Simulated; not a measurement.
Where the states of MgCu$_{4}$Sn lie

```yaml
crystal:
  lattice:
    - [0.00000, 3.52100, 3.52100]
    - [3.52100, 0.00000, 3.52100]
    - [3.52100, 3.52100, 0.00000]
  atoms:
    - { symbol: Mg, position: [0.75000, 0.75000, 0.75000] }
    - { symbol: Cu, position: [0.37500, 0.87500, 0.37500] }
    - { symbol: Cu, position: [0.37500, 0.37500, 0.87500] }
    - { symbol: Cu, position: [0.37500, 0.37500, 0.37500] }
    - { symbol: Cu, position: [0.87500, 0.37500, 0.37500] }
    - { symbol: Sn, position: [0.00000, 0.00000, 0.00000] }
```

The cell is COD entry 1525035, as deposited and not checked against the literature; nothing was relaxed. Its inner coordinates are ideal values, not refined ones.

No spin–orbit coupling, which matters for the heavy atoms here.

Theory: DFT, PBE, all-electron LAPW, scalar-relativistic.

Numerical set-up: a Γ-centred 9×9×9 k mesh, Fermi–Dirac smearing of 0.08 eV, basis error target 1 meV/atom, no spin polarisation.

States per eV and cell, averaged over 0.4 eV, from -9.8 to 4.8 eV, with energies (bin centres) from the Fermi level; empty bins are left out. The partial columns, the largest 5 alone, are projections on Löwdin-orthogonalised atomic shells (those that the program's projection atoms carry: the occupied ones and, for some elements, an empty d or f shell; other empty shells have no column), summed over atoms of an element. Weights on diffuse s and p shells depend on that basis and aren't pure angular character.

| E (eV) | total | Cu 3d | Cu 4s | Sn 5p | Sn 5s | Mg 3s |
| --- | --- | --- | --- | --- | --- | --- |
| -9.7 | 0.52 | 0.00 | 0.25 | 0.01 | 0.18 | 0.06 |
| -9.3 | 0.78 | 0.01 | 0.33 | 0.02 | 0.31 | 0.08 |
| -8.9 | 1.30 | 0.04 | 0.44 | 0.03 | 0.66 | 0.10 |
| -8.5 | 1.95 | 0.12 | 0.45 | 0.02 | 1.25 | 0.08 |
| -8.1 | 0.20 | 0.02 | 0.03 | 0.00 | 0.14 | 0.00 |
| -6.9 | 0.56 | 0.04 | 0.28 | 0.16 | 0.03 | 0.04 |
| -6.5 | 1.90 | 0.21 | 0.89 | 0.53 | 0.15 | 0.09 |
| -6.1 | 1.57 | 0.28 | 0.56 | 0.42 | 0.22 | 0.05 |
| -5.7 | 1.20 | 0.34 | 0.36 | 0.28 | 0.14 | 0.06 |
| -5.3 | 1.68 | 0.50 | 0.52 | 0.42 | 0.07 | 0.14 |
| -4.9 | 2.52 | 1.05 | 0.57 | 0.58 | 0.04 | 0.24 |
| -4.5 | 4.72 | 3.01 | 0.69 | 0.75 | 0.03 | 0.20 |
| -4.1 | 10.76 | 8.62 | 0.77 | 1.19 | 0.01 | 0.08 |
| -3.7 | 14.28 | 13.27 | 0.27 | 0.55 | 0.01 | 0.06 |
| -3.3 | 13.86 | 13.12 | 0.33 | 0.17 | 0.01 | 0.03 |
| -2.9 | 14.08 | 13.08 | 0.42 | 0.26 | 0.05 | 0.04 |
| -2.5 | 18.52 | 17.74 | 0.35 | 0.21 | 0.04 | 0.02 |
| -2.1 | 16.28 | 15.57 | 0.30 | 0.10 | 0.19 | 0.01 |
| -1.7 | 7.49 | 6.43 | 0.33 | 0.27 | 0.23 | 0.07 |
| -1.3 | 3.16 | 1.73 | 0.46 | 0.40 | 0.14 | 0.23 |
| -0.9 | 2.99 | 1.30 | 0.34 | 0.89 | 0.06 | 0.09 |
| -0.5 | 3.51 | 1.13 | 0.45 | 1.29 | 0.05 | 0.08 |
| -0.1 | 1.13 | 0.31 | 0.18 | 0.39 | 0.02 | 0.08 |
| 0.3 | 0.57 | 0.12 | 0.09 | 0.13 | 0.00 | 0.09 |
| 0.7 | 1.19 | 0.15 | 0.22 | 0.16 | 0.11 | 0.17 |
| 1.1 | 2.26 | 0.28 | 0.52 | 0.40 | 0.22 | 0.24 |
| 1.5 | 2.01 | 0.21 | 0.52 | 0.32 | 0.15 | 0.11 |
| 1.9 | 1.35 | 0.12 | 0.33 | 0.19 | 0.06 | 0.11 |
| 2.3 | 2.14 | 0.16 | 0.53 | 0.31 | 0.09 | 0.17 |
| 2.7 | 1.70 | 0.11 | 0.46 | 0.28 | 0.06 | 0.09 |
| 3.1 | 1.84 | 0.11 | 0.52 | 0.27 | 0.04 | 0.13 |
| 3.5 | 2.10 | 0.11 | 0.56 | 0.27 | 0.03 | 0.19 |
| 3.9 | 2.59 | 0.11 | 0.67 | 0.33 | 0.03 | 0.14 |
| 4.3 | 2.19 | 0.07 | 0.43 | 0.28 | 0.02 | 0.12 |
| 4.7 | 2.02 | 0.06 | 0.38 | 0.24 | 0.01 | 0.15 |

(1) Where is the centre of the filled Cu 3d states between -14 eV and the top of the filled states?

Results:

(1) -2.92 eV from the Fermi level.

Cost: the run behind this (6 atoms in its input) needed 98 s of wall time on 2 threads (processor not recorded). The program was a development build.
